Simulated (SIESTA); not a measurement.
Crystal: TeO2.

```
Te O
1.0
     4.79600    0.00000    0.00000
     0.00000    4.79600    0.00000
     0.00000    0.00000    7.62600
Te O
4 8
Direct
  0.52000 0.48000 0.75000
  0.98000 0.98000 0.50000
  0.48000 0.52000 0.25000
  0.02000 0.02000 0.00000
  0.26800 0.14200 0.81800
  0.35800 0.76800 0.06800
  0.73200 0.85800 0.31800
  0.64200 0.23200 0.56800
  0.76800 0.35800 0.93200
  0.85800 0.73200 0.68200
  0.23200 0.64200 0.43200
  0.14200 0.26800 0.18200
```

Base run:

```yaml
Program: SIESTA 5.4.2
Functional: PBEsol
Potentials_or_basis: PseudoDojo 0.4 standard (PBEsol files)
Basis: DZP (energy shift 0.003 Ry; two zetas on semicore shells)
Grid_cutoff: 800 Ry
Energy_shift: 0.003 Ry
k_mesh: 6 × 6 × 4
Occupations: fermi-dirac, width 0.05 eV
Spin: no spin polarisation
```

Its results: band gap on the k mesh 2.66 eV, indirect (least direct gap 2.69 eV); pressure 7.7 GPa; largest force 1.292 eV/Å.

Q: The run is repeated on the same cell with these changes: functional from PBEsol to LDA; potentials or basis from PseudoDojo 0.4 standard (PBEsol files) to PseudoDojo 0.4 standard (LDA files). What comes out?

A: Band gap on the k mesh 2.66 eV, indirect (least direct gap 2.70 eV); pressure 4.0 GPa; largest force 1.194 eV/Å.

Caveats: spin-orbit coupling is left out, which moves the levels of the heavy elements; the basis of atomic orbitals isn't converged, which shifts pressures, moduli and gaps; forces of over 1 eV/Å show positions far from the minimum, so gaps and moduli don't describe the material at rest; the mesh misses the band edges, which the band path finds closer together (some runs).

Wall times with 12 atoms in the input: LDA band structure, 3 min; PBEsol band structure, 3 min. They ran on one thread of Arm Neoverse V1. Launch command: `siesta TeO2.fdf > TeO2.out 2>&1`. The times give a sense of scale, and aren't a controlled comparison. The hosts were shared with other jobs, which can slow a run.
